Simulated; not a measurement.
**AlGaN₂: ideal shear of a crystal plane**

Level of theory: DFT LDA, scalar-relativistic, plane waves, PAW. Cutoff 420 eV, Γ-centred 7×7×2 k-points, Gaussian smearing of 0.05 eV. No spin polarisation. Energies are free energies at this smearing, counted from the undisturbed cell; pressure is positive in compression.

The starting cell (relaxed at this level; it needn't be the usual structure):

```
Al Ga N
1.0
    -3.11529    0.00000    0.00000
     0.00000   -3.11529    0.00000
     0.00000    0.00000   13.15299
Al Ga N
3 3 6
Cartesian
  -1.5576 -1.5576 1.6226
  -1.5576 -1.5576 6.0070
  -1.5576 -1.5576 10.3913
  0.0000 0.0000 3.8148
  0.0000 0.0000 8.1991
  0.0000 0.0000 12.5835
  -1.5576 0.0000 2.6751
  -1.5576 0.0000 7.0594
  -1.5576 0.0000 11.4438
  0.0000 -1.5576 0.5702
  0.0000 -1.5576 4.9545
  0.0000 -1.5576 9.3388
```

The cut lies on the cell's a–b face, a (0 0 1) plane (indices in the standard cell, whose axes needn't be the Cartesian ones shown) of area 9.71 Å², between layers 1.14 Å apart. Vector c is tilted by f times 0·a + 1·b (length 3.115 Å) with the atoms' Cartesian places fixed: one unrelaxed fault a cell. The traction is dγ/du, the slope of γ against the slip u in Å. Some rows repeat others by symmetry and weren't run.

| f | γ (mJ/m²) | traction (GPa) |
| --- | --- | --- |
| 0.0000 | 0 | 0.0 |
| 0.1000 | 1100 | 75.6 |
| 0.2000 | 5247 | 201.2 |
| 0.3000 | 14020 | 355.2 |
| 0.4000 | 25461 | 327.4 |
| 0.5000 | 31120 | 0.0 |
| 0.6000 | 25461 | -327.4 |
| 0.7000 | 14020 | -355.2 |
| 0.8000 | 5247 | -201.2 |
| 0.9000 | 1100 | -75.6 |

Task: Read off the first barrier and the stress needed to climb it, and compare with Frenkel's sinusoid.

Result: The first sampled maximum lies at f = 0.500, a slip of 1.56 Å, with γ ≈ 31120 mJ/m², which stands in for the unstable fault energy γ_us, and the steepest sampled slope before it is 355.2 GPa. A sinusoid γ = γ_us sin²(πu/λ) with its maximum there has λ = 3.12 Å and a largest slope πγ_us/λ = 313.8 GPa (1 mJ/m² per Å = 0.01 GPa).

Task: Is there a metastable fault on this line?

Result: Apart from points where γ returns to about zero, no local minimum shows among the samples, so at this sampling the line offers no fault for a dislocation to split on; a fault can still lie off the line.

The cut is rigid; relaxing the faces lowers these energies and usually the stresses.

Cost: 6 runs of about 3.7 core-minutes in all, on Intel Xeon Processor @ 2.50GHz (Skylake/Cascade Lake) (shared hosts).